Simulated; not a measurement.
# A sublattice moved along a line in Na₂Te

Computed with an electronic-structure code, DFT PBEsol, scalar-relativistic, plane waves, PAW. Settings: plane waves to 420 eV, k-mesh 6×6×6 (Γ-centred), Gaussian smearing 0.05 eV. Spin–orbit coupling is left out, which matters for the heavy elements here. No spin polarisation. Energies are free energies at this smearing, counted from the undisturbed cell; pressure is positive in compression.

The starting cell (as given, not relaxed at this level; it stands at -0.5 GPa, and it needn't be the usual structure):

```xyz
3
Lattice="0.0000 3.6570 3.6570 3.6570 0.0000 3.6570 3.6570 3.6570 0.0000" Properties=species:S:1:pos:R:3 pbc="T T T"
Na    1.8285    1.8285    1.8285
Na    5.4855    5.4855    5.4855
Te    0.0000    0.0000    0.0000
```

Every Na atom is moved by x along the Cartesian unit vector (0.707, 0.707, 0.000); the cell and all other atoms stay fixed.

| x (Å) | ΔE (meV/cell) | force along x on the moved atoms (eV/Å) | pressure (GPa) | gap on the mesh (eV) |
| --- | --- | --- | --- | --- |
| -0.3000 | 98.7 | 0.69 | 0.0 | 1.94 |
| -0.1500 | 23.7 | 0.32 | -0.4 | 1.95 |
| 0.0000 | 0.0 | 0.00 | -0.5 | 1.95 |
| 0.0375 | 1.5 | ? | -0.5 | ? |
| 0.0750 | 5.9 | ? | -0.5 | ? |
| 0.1125 | 13.3 | -0.24 | -0.5 | 1.95 |
| 0.1875 | 37.3 | -0.41 | -0.3 | 1.95 |
| 0.2250 | 54.2 | -0.50 | -0.2 | 1.94 |
| 0.2625 | 74.6 | -0.59 | -0.1 | 1.94 |

By symmetry 0.3000 repeats -0.3000, -0.2250 repeats 0.2250, 0.1500 repeats -0.1500, -0.0750 repeats 0.0750 in energy; the slope of the energy along the path changes sign there.

(1) Give the withheld values.

## Answers

(1) force along x on the moved atoms (eV/Å) at x (Å) = 0.0375: -0.08; gap on the mesh (eV) at x (Å) = 0.0375: 1.95; force along x on the moved atoms (eV/Å) at x (Å) = 0.0750: -0.16; gap on the mesh (eV) at x (Å) = 0.0750: 1.95.

Cost: 9 runs of about 0.92 core-minutes in all, on Intel Xeon Platinum 8375C (Ice Lake) (shared hosts).